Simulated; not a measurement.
The system is Te2Mo.

```
Te Mo
1.0
     3.51820    0.00000    0.00000
    -1.75910    3.04685    0.00000
     0.00000    0.00000   13.97360
Te Mo
4 2
Cartesian
  1.7591 1.0156 5.2960
  0.0000 2.0312 12.2828
  1.7591 1.0156 1.6908
  0.0000 2.0312 8.6776
  1.7591 1.0156 10.4802
  0.0000 2.0312 3.4934
```

- Program: an electronic-structure code
- Task: relaxation of cell and atoms
- Functional: revPBE
- Potentials or basis: built-in PAW
- Cutoff: 420 eV (not typed: the program's choice for these potentials)
- k mesh: 9 × 9 × 2
- Occupations: fermi-dirac, width 0.05 eV
- Spin: no spin polarisation

At the start: volume 24.96 Å³/atom.

Question: How do energy, volume and symmetry change on relaxing?

Answer: It ends after 21 steps and the volume is 36.58 Å³/atom (+46.5 %); space group P6_3/mmc (No. 194, to 0.05 Å).

Step by step:
```csv
step,energy change (eV),largest force (eV/Å),volume (Å³)
1,0.0000,0.2345,149.79
2,-0.0699,0.4003,170.95
3,-0.1866,0.0425,168.15
4,-0.2130,0.0534,170.80
5,-0.2265,0.0795,175.92
6,-0.2304,0.0120,179.55
7,-0.2307,0.0026,179.60
8,-0.2502,0.0024,179.60
9,-0.2623,0.0119,184.06
10,-0.2754,0.0898,191.82
11,-0.2837,0.0026,199.40
12,-0.2832,0.0386,202.74
13,-0.2838,0.0007,201.64
14,-0.2907,0.0005,201.64
15,-0.2933,0.0017,206.50
16,-0.2948,0.0522,214.17
17,-0.2951,0.0300,217.97
18,-0.2947,0.0104,220.68
19,-0.2950,0.0007,219.95
20,-0.2951,0.0023,219.50
21,-0.2981,0.0026,219.50
```

Final structure:
```cif
data_structure
_symmetry_space_group_name_H-M 'P 1'
_symmetry_Int_Tables_number 1
_cell_length_a 3.5811
_cell_length_b 3.5811
_cell_length_c 19.7640
_cell_angle_alpha 90.000
_cell_angle_beta 90.000
_cell_angle_gamma 120.000
_cell_volume 219.50
loop_
_atom_site_label
_atom_site_type_symbol
_atom_site_fract_x
_atom_site_fract_y
_atom_site_fract_z
_atom_site_occupancy
Te1 Te 0.66667 0.33333 0.34148 1
Te2 Te 0.33333 0.66667 0.84148 1
Te3 Te 0.66667 0.33333 0.15852 1
Te4 Te 0.33333 0.66667 0.65852 1
Mo1 Mo 0.66667 0.33333 0.75000 1
Mo2 Mo 0.33333 0.66667 0.25000 1
```

Caveat: the volume moved by over 15 %; the plane-wave basis is chosen anew once the cell has moved, so the energies of steps on either side of that aren't comparable; this functional lacks dispersion, which binds the layers, so the pressure and a relaxed spacing across them are unreliable, and here the layers came unbound; the volume moved by +47 % from the deposited cell, more than functionals usually miss; the PAW data sets come from PBE, with cores solved anew for the run's functional, which leaves a small shift of forces and pressure.

The revPBE cell relaxation behind this (6 atoms in its input) took 5 min of wall time on 2 threads of Intel Xeon at 2.5 GHz (Skylake/Cascade Lake), with a peak memory of 0.65 GiB. The command was `dft run input.yaml --threads 2 --pin off --max-ram 5632MiB --backend cpu --events-out ev --progress --plain --runs-dir out`. The host was shared with other jobs. The program was a development build.
